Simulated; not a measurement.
Here is a calculation.

File input.yaml:

```yaml
crystal:
  lattice:
    - [4.2214672133, 0.0, 0.0]
    - [-2.1107336067, 3.655897848, 0.0]
    - [0.0, 0.0, 6.81671783]
  atoms:
    - { symbol: Se, position: [0.3333333333, 0.6666666667, 0.37668776] }
    - { symbol: Se, position: [0.6666666667, 0.3333333333, 0.87668776] }
    - { symbol: Mg, position: [0.3333333333, 0.6666666667, 0.99831224] }
    - { symbol: Mg, position: [0.6666666667, 0.3333333333, 0.49831224] }
kpoints:
  mp_grid: { grid: [7, 7, 4] }
scf:
  occupations: { method: fermi_dirac, width: 0.05 }
hamiltonian:
  xc: pbe
  pseudopotentials: { kind: all_electron, lapw: { basis_error: 0.001 } }
output:
  forces: true
  stress: true
  eigenvalues: true
  populations: true
```

Potentials or basis: all-electron LAPW, scalar-relativistic.

Run with:

```console
$ dft run input.yaml --threads 2 --pin off --max-ram 6144MiB --backend cpu --events-out ev --progress --plain --runs-dir out
```

**Question.** Estimate the band gap on the k mesh.

**Answer.** 2.66 eV, direct.

**Question.** Predict the Loewdin charges.

**Answer.** Se -1.26; Mg +1.39 e.

**Question.** Estimate the pressure.

**Answer.** 1.1 GPa.

Forces in eV/Å, atoms in the order of the input:
```
Se   0.000  0.000  0.011
Se   0.000  0.000  0.011
Mg   0.000  0.000 -0.011
Mg   0.000  0.000 -0.011
```

The PBE single point behind this (4 atoms in its input) took 20 s on 2 threads of Arm Neoverse V1, with a peak memory of 0.37 GiB. The host was shared, and the program was a development build.
